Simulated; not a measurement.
Crystal: TlFe2S2.

```
Tl Fe S
1.0
    -1.81301    1.81301    7.26446
     1.81301   -1.81301    7.26446
     1.81301    1.81301   -7.26446
Tl Fe S
1 2 2
Direct
  0.00000 0.00000 0.00000
  0.25000 0.75000 0.50000
  0.75000 0.25000 0.50000
  0.35272 0.35272 0.00000
  0.64728 0.64728 0.00000
```

The cell comes from a database or a generator and needn't be the stable form of this composition.

Alike in all runs: program unnamed; functional PBE; potentials or basis built-in PAW; cutoff 420 eV (not typed: the program's choice for these potentials); k mesh 9 × 9 × 9; occupations fermi-dirac, width 0.05 eV.

The same cell was started in several ways:

```tsv
start	free energy over the lowest (meV/atom)	net moment (μB)	site or absolute moments (μB)	gap
collinear spin, ferromagnetic start of up to 6 μB; fixed moment 12	2098.1	12.00	Tl +0.79; Fe +3.73; S +0.63	-
collinear spin, ferromagnetic start of up to 3.75 μB; fixed moment 7.5	134.2	7.50	Tl +0.14; Fe +3.08; S +0.25	-
collinear spin, ferromagnetic start of up to 1.5 μB; fixed moment 3	51.5	3.00	Tl +0.04; Fe +1.41; S -0.01	-
collinear spin, ferromagnetic start of up to 0.75 μB; fixed moment 1.5	92.9	1.50	Tl -0.00; Fe +0.75; S -0.03	-
collinear spin, program default start; fixed moment 0	111.1	0.00	-	-
collinear spin, ferromagnetic start of up to 2.25 μB; fixed moment 4.5	13.1	4.50	Tl +0.06; Fe +2.10; S +0.01	-
collinear spin, ferromagnetic start of up to 3 μB; fixed moment 6	0.0	6.00	Tl +0.06; Fe +2.70; S +0.08	-
collinear spin, ferromagnetic start of up to 4.5 μB; fixed moment 9	573.9	9.00	Tl +0.34; Fe +3.31; S +0.38	-
```

All polarised runs hold their moment fixed, so the table maps the energy against it. A still lower state may exist.

Caveats: the total moment is fixed, so each spin has its own Fermi level; forces of over 1 eV/Å show positions far from the minimum, so gaps and moduli don't describe the material at rest (some runs).

Cost: 8 timed runs behind this (PBE single point; inputs of 5 atoms) took 11 to 31 s of wall time each (median 17 s), on 2 threads of Arm Neoverse V1. Launch command: `dft run input.yaml --threads 2 --pin off --max-ram 5632MiB --backend cpu --events-out ev --progress --plain --runs-dir out`. The hosts were shared, so the times are rough. The program was a development build.
